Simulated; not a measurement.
# Debugging a calculation of TaO$_{2}$

Intended: TaO$_{2}$, PBEsol, plane waves and PAW. The input:

```yaml
crystal:
  lattice:
    - [5.007146, 0.0, 0.0]
    - [0.0, 5.007146, 0.0]
    - [0.0, 0.0, 2.876101]
  atoms:
    - { symbol: Ta, position: [0.0, 0.0, 0.5] }
    - { symbol: Ta, position: [0.5, 0.5, 0.0] }
    - { symbol: O, position: [0.714724, 0.285276, 0.5] }
    - { symbol: O, position: [0.285276, 0.714724, 0.5] }
    - { symbol: O, position: [0.214724, 0.214724, 0.0] }
    - { symbol: O, position: [0.785276, 0.785276, 0.0] }
basis:
  ecutwfc: 420
kpoints:
  mp_grid: { grid: [8, 8, 12] }
hamiltonian:
  xc: pbesol
  functional: pbe
scf:
  occupations: { method: gaussian, width: 0.1 }
output:
  forces: true
  stress: true
  eigenvalues: true
```

Command:

```bash
dft run input.yaml --threads 1 --pin off --max-ram 2560MiB --backend cpu --events-out ev --progress --plain --runs-dir out
```

Output, shortened:

```text
Error: YAML parse error: error: line 19 column 3: unknown field `functional`, expected one of xc, dispersion, noncollinear_xc, pseudopotentials, hubbard, deformation_potential_offset, integrals
  --> <input>:19:3
   |
17 | hamiltonian:
18 |   xc: pbesol
19 |   functional: pbe
   |   ^ unknown field `functional`, expected one of xc, dispersion, noncollinear_xc, pseudopotentials, hubbard, deformation_potential_offset, integrals
20 | scf:
21 |   occupations: { method: gaussian, width: 0.1 }
   |
```

**Question.** Which fault does the input hold?
A. A charge on a gapped cell under fixed occupations
B. A smearing wider than the gap allows
C. An atom listed twice
D. Too few SCF iterations allowed
E. A key that the program doesn't know

**Answer.** E. The parser takes only the keys that it knows. The cure is the key removed, its setting being given under the right name.

Mended input, as a difference:

```diff
 hamiltonian:
-  functional: pbe
```

The mended run converges, with no gap, a largest force of 0.183 eV/Å.

Time of the mended run: 9.8 s on 1 thread of Oxide Virtual Turin-like Processor (Zen 5), with other jobs on the host, peak memory 0.48 GiB.